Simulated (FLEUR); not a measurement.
## FeSi2 (Linzhiite): equation of state with PBEsol

Crystal: FeSi2 (Linzhiite).

```
Fe Si
1.0
     2.68400    0.00000    0.00000
     0.00000    2.68400    0.00000
     0.00000    0.00000    5.12800
Fe Si
1 2
Direct
  0.00000 0.00000 0.00000
  0.50000 0.50000 0.73000
  0.50000 0.50000 0.27000
```

```yaml
Program: FLEUR MaX-R8.1 (later development tree)
Task: equation of state
Functional: PBEsol
Potentials_or_basis: all-electron
Basis: FLAPW
Kmax: 5.24 1/bohr
k_mesh: 10 × 10 × 5
Occupations: fermi-dirac, width 0.05 eV
Spin: collinear spin, program default start
```

* Equilibrium volume: 12.22 Å³/atom
* Bulk modulus at fixed shape and positions: 204 GPa
* Pressure derivative of the bulk modulus: 4.6

Energy against volume, from the lowest point:
| volume (Å³/atom) | energy (meV/atom) |
| --- | --- |
| 11.575 | 23.33 |
| 11.821 | 8.27 |
| 12.068 | 0.75 |
| 12.314 | 0.00 |
| 12.806 | 16.08 |
| 13.053 | 31.58 |

Caveat: the cell was scaled at fixed shape and fractional positions, which overstates the stiffness of a crystal with free parameters, most of all of layers and chains.
